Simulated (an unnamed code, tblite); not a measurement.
SbSI: GFN2-xTB, run from Python

These are simulated results from tblite 0.8.0, not measurements. The cell began as a database structure and was relaxed with r2SCAN+rVV10 in plane waves (unnamed code). It may be hypothetical. All runs are without spin polarisation.

The symmetry is Pnma (No. 62, orthorhombic); a = 8.625 Å, b = 4.087 Å, c = 10.238 Å in the conventional setting, 30.07 Å³ an atom. Around Sb lie 3 S at 2.48–2.69 Å and 2 I at 3.11 Å; around S lie 3 Sb at 2.48–2.69 Å; around I lie 2 Sb at 3.11 Å.

tblite solves periodic systems at the zone centre alone, so the script builds a cluster of 1×2×1 conventional cells (24 atoms), which folds in a coarse mesh of k points.

The script, run.py:

```python
import json
from ase import Atoms
from ase.build import make_supercell
from ase.units import Bohr, GPa, Hartree
from tblite.interface import Calculator

atoms = Atoms(['Sb', 'Sb', 'Sb', 'Sb', 'S', 'S', 'S', 'S', 'I', 'I', 'I', 'I'],
              cell=[[8.62489978, 0.0, 0.0], [0.0, 10.23817792, 0.0], [0.0, 0.0, 4.08656541]],
              scaled_positions=[[0.617474548, 0.376131284, 0.269766667], [0.382525452, 0.623868716, 0.769766667], [0.882525452, 0.876131284, 0.769766667], [0.117474548, 0.123868716, 0.269766667], [0.345762096, 0.455051795, 0.269766667], [0.654237904, 0.544948205, 0.769766667], [0.154237904, 0.955051795, 0.769766667], [0.845762096, 0.044948205, 0.269766667], [0.009360017, 0.673284869, 0.269766667], [0.990639983, 0.326715131, 0.769766667], [0.490639983, 0.173284869, 0.769766667], [0.509360017, 0.826715131, 0.269766667]],
              pbc=True)
cluster = make_supercell(atoms, [[1, 0, 0], [0, 0, 2], [0, -1, 0]])
calc = Calculator('GFN2-xTB', cluster.numbers, cluster.positions / Bohr, lattice=cluster.cell[:] / Bohr, periodic=cluster.pbc)
calc.set('temperature', 0.02 / Hartree)
calc.set('max-iter', 150)
res = calc.singlepoint()
levels = res.get('orbital-energies') * Hartree
nv = round(res.get('orbital-occupations').sum() / 2)
cells = len(cluster) // len(atoms)
out = {'energy_per_cell': res.get('energy') * Hartree / cells, 'homo': levels[nv - 1], 'lumo': levels[nv],
       'stress': (-res.get('virial') * Hartree / cluster.get_volume() / GPa).tolist(), 'charges': res.get('charges')[:len(atoms)].tolist(), 'electrons': 2 * nv / cells}
json.dump(out, open('results.json', 'w'))
for key, value in out.items():
    print(key, value)
```

Command: `python run.py`.

Output:

```
------------------------------------------------------------
  cycle        total energy    energy error   density error
------------------------------------------------------------
      1     -71.01757431593  -7.1097746E+01   5.6195174E-01
      2     -69.10985518443   1.9077191E+00   1.2195212E+00
      3     -72.06934649027  -2.9594913E+00   1.0319893E+00
      4     -67.92546359353   4.1438829E+00   1.1377958E+00
      5     -72.84526749786  -4.9198039E+00   6.5075251E-01
      6     -75.39504486137  -2.5497774E+00   3.7434336E-01
      7     -75.40816918503  -1.3124324E-02   3.8065887E-01
      8     -75.45141003969  -4.3240855E-02   3.9162112E-01
      9     -75.48983581711  -3.8425777E-02   3.1280029E-01
     10     -75.49091422799  -1.0784109E-03   3.2643676E-01
     11     -75.51031751929  -1.9403291E-02   3.2586260E-01
     12     -75.51756690966  -7.2493904E-03   3.2132704E-01
     13     -75.51256482475   5.0020849E-03   3.2178450E-01
     14     -75.48579048945   2.6774335E-02   3.2768688E-01
     15     -75.44811598929   3.7674500E-02   3.1117982E-01
     16     -75.17104479169   2.7707120E-01   2.5541647E-01
     17     -75.59196779840  -4.2092301E-01   1.9331713E-01
     18     -75.63066428369  -3.8696485E-02   6.2630601E-02
     19     -75.63092813329  -2.6384960E-04   6.6849579E-02
     20     -75.63173416334  -8.0603005E-04   5.4520214E-02
     21     -75.62883946541   2.8946979E-03   3.9399763E-02
     22     -75.63220128002  -3.3618146E-03   7.8923201E-02
     23     -75.63304271669  -8.4143667E-04   6.5244300E-02
     24     -75.63459412243  -1.5514057E-03   5.2668260E-02
     25     -75.63488992364  -2.9580121E-04   4.5408361E-02
     26     -75.63448860284   4.0132080E-04   5.5398686E-02
     27     -75.63486532615  -3.7672331E-04   5.7063307E-02
     28     -75.63483331352   3.2012630E-05   5.4076335E-02
     29     -75.63469239892   1.4091460E-04   5.1916012E-02
     30     -75.63486225093  -1.6985201E-04   4.6975083E-02
     31     -75.63554556145  -6.8331052E-04   3.3989796E-02
     32     -75.63544003394   1.0552751E-04   3.5837122E-02
     33     -75.63536595513   7.4078807E-05   3.6865532E-02
     34     -75.63610150839  -7.3555326E-04   1.7370031E-02
     35     -75.63623983133  -1.3832294E-04   1.1136598E-02
     36     -75.63630781834  -6.7987004E-05   1.0005837E-02
     37     -75.63615429036   1.5352798E-04   8.6504262E-03
     38     -75.63637702996  -2.2273961E-04   6.8951256E-03
     39     -75.63642313127  -4.6101304E-05   6.4261409E-03
     40     -75.63642800776  -4.8764945E-06   6.3974540E-03
     41     -75.63637934367   4.8664095E-05   6.7985925E-03
     42     -75.63629734080   8.2002868E-05   8.1210692E-03
     43     -75.63645385005  -1.5650926E-04   6.2315690E-03
     44     -75.63641065675   4.3193305E-05   6.4723967E-03
     45     -75.63638663861   2.4018140E-05   6.9158507E-03
     46     -75.63639068143  -4.0428165E-06   6.9186477E-03
     47     -75.63628082874   1.0985268E-04   7.4640273E-03
     48     -75.63632458958  -4.3760839E-05   1.0123673E-02
     49     -75.63656553086  -2.4094127E-04   9.8858419E-03
     50     -75.63680089676  -2.3536591E-04   9.1678825E-03
     51     -75.63680008526   8.1149996E-07   8.5390100E-03
     52     -75.63680351871  -3.4334433E-06   8.3260260E-03
     53     -75.63679175471   1.1763996E-05   8.5689972E-03
     54     -75.63679899120  -7.2364887E-06   7.9641421E-03
     55     -75.63681294640  -1.3955200E-05   7.2954300E-03
     56     -75.63681151778   1.4286147E-06   6.9203833E-03
     57     -75.63681712026  -5.6024776E-06   6.5700972E-03
     58     -75.63682289505  -5.7747852E-06   5.3948643E-03
     59     -75.63682275777   1.3727532E-07   5.4311659E-03
     60     -75.63682340656  -6.4878776E-07   4.8868951E-03
     61     -75.63682338975   1.6810120E-08   4.5240043E-03
     62     -75.63682534711  -1.9573582E-06   4.6681132E-03
     63     -75.63682553427  -1.8715765E-07   3.4361999E-03
     64     -75.63682849111  -2.9568422E-06   3.0930139E-03
     65     -75.63683166547  -3.1743647E-06   2.5324354E-03
     66     -75.63683164775   1.7723792E-08   2.4342380E-03
     67     -75.63683276241  -1.1146594E-06   1.2046642E-03
     68     -75.63683446468  -1.7022762E-06   8.3397548E-04
     69     -75.63683441582   4.8859732E-08   1.3903294E-03
     70     -75.63683347634   9.3948043E-07   8.2390368E-04
     71     -75.63683001903   3.4573128E-06   1.0354027E-03
     72     -75.63683227491  -2.2558775E-06   1.0412059E-03
     73     -75.63683343665  -1.1617400E-06   9.3276996E-04
     74     -75.63683342536   1.1287284E-08   9.3129501E-04
     75     -75.63683421304  -7.8768282E-07   8.1506779E-04
     76     -75.63683490593  -6.9288495E-07   4.8637310E-04
     77     -75.63683501337  -1.0744304E-07   2.8460088E-04
     78     -75.63683503884  -2.5464146E-08   2.8407831E-04
     79     -75.63683499738   4.1457213E-08   1.5074742E-04
     80     -75.63683473500   2.6237508E-07   2.0798924E-04
     81     -75.63683500989  -2.7488944E-07   1.1236461E-04
     82     -75.63683505819  -4.8296911E-08   7.0723467E-05
     83     -75.63683506454  -6.3478183E-09   6.5056547E-05
     84     -75.63683507121  -6.6694241E-09   5.3538817E-05
     85     -75.63683506584   5.3716178E-09   8.1302774E-05
     86     -75.63683506986  -4.0271715E-09   1.2633530E-04
     87     -75.63683506600   3.8599666E-09   1.6244869E-04
     88     -75.63683506914  -3.1368330E-09   1.2171076E-04
     89     -75.63683506911   2.6773250E-11   1.1851563E-04
     90     -75.63683506822   8.9801233E-10   1.1223633E-04
     91     -75.63683507087  -2.6516176E-09   1.0717168E-04
     92     -75.63683507130  -4.3232262E-10   1.0216654E-04
     93     -75.63683507080   5.0424376E-10   1.0457419E-04
     94     -75.63683507124  -4.4575188E-10   8.2825061E-05
     95     -75.63683507263  -1.3921380E-09   8.3118952E-05
     96     -75.63683507267  -3.3651304E-11   8.5320285E-05
     97     -75.63683507144   1.2247909E-09   9.4030006E-05
     98     -75.63683507244  -9.9713304E-10   7.7029953E-05
     99     -75.63683507231   1.2542500E-10   7.8602450E-05
    100     -75.63683507303  -7.1278805E-10   3.5888525E-05
    101     -75.63683507264   3.8565418E-10   4.5079427E-05
    102     -75.63683507312  -4.8427751E-10   4.1988188E-05
    103     -75.63683507289   2.3071323E-10   4.8496642E-05
    104     -75.63683507220   6.9859141E-10   3.4209945E-05
    105     -75.63683507203   1.7023183E-10   3.4428383E-05
    106     -75.63683507272  -6.9680084E-10   2.4378753E-05
    107     -75.63683507272  -2.5153213E-12   2.4720371E-05
    108     -75.63683507267   5.2551741E-11   2.5316278E-05
    109     -75.63683507263   3.9193537E-11   2.7922777E-05
    110     -75.63683507250   1.3190515E-10   2.6289343E-05
    111     -75.63683507251  -1.2306600E-11   2.5313575E-05
    112     -75.63683507250   1.3187673E-11   2.6262293E-05
    113     -75.63683507254  -3.7928771E-11   2.6603303E-05
    114     -75.63683507240   1.3392309E-10   2.5501482E-05
    115     -75.63683507179   6.1434946E-10   2.5703494E-05
    116     -75.63683507167   1.1590373E-10   2.4070985E-05
    117     -75.63683507176  -8.5179863E-11   2.2391953E-05
    118     -75.63683507177  -1.4509283E-11   2.2386841E-05
    119     -75.63683507178  -1.0174972E-11   2.2338904E-05
    120     -75.63683507167   1.1840484E-10   2.2218268E-05
    121     -75.63683507122   4.4200021E-10   2.1124103E-05
    122     -75.63683506997   1.2503989E-09   1.6360848E-05
------------------------------------------------------------

energy_per_cell -1029.091558375217
homo -10.795237218285452
lumo -9.202807251921989
stress [[-11.306072625467076, -3.196753142975457e-06, 6.942873223280572e-07], [-3.196753142891578e-06, -1.641660013764042, 1.650869692738983e-05], [6.942873222714913e-07, 1.6508696927338795e-05, -22.497117452101296]]
charges [0.336013146937714, 0.3356770930838674, 0.33568111450657256, 0.33600832743727227, -0.3121782832815547, -0.3122348720562295, -0.31223587212925485, -0.3121752879743345, -0.02357463953119765, -0.02370166217976652, -0.02370328477196909, -0.023575414328054267]
electrons 72.0
```

The cycle table is in hartree for the whole cluster, and the lines after it are in eV (the energy for one cell). The printed stress is in GPa and positive in compression, and the pressure is its mean diagonal.

GFN2-xTB gives a gap of 1.59 eV. On the same cell, plane-wave PBE (unnamed code, 4×4×6 k points and the special points) gives a gap of 1.62 eV and r2SCAN a gap of 1.91 eV; on shared hosts these took about 86 and 170 core-seconds on the 12-atom cell. Spin-orbit coupling, left out in all these runs, can cut or reorder the gap by tenths of an eV, up to about 1 eV with Pb or Bi. xTB was fitted to molecules, so gaps, charges and pressures of solids can be far off, and the gap also depends on the size of the cluster.

The pressure on this cell is -11.8 GPa (positive in compression).

xTB was fitted mostly to molecules, and a small cluster samples few k points, so gaps, pressures and kinks along a curve can be far from a solid's.

No spin-orbit coupling is included; it can move band edges with weight on the heavy atoms by tenths of an eV.
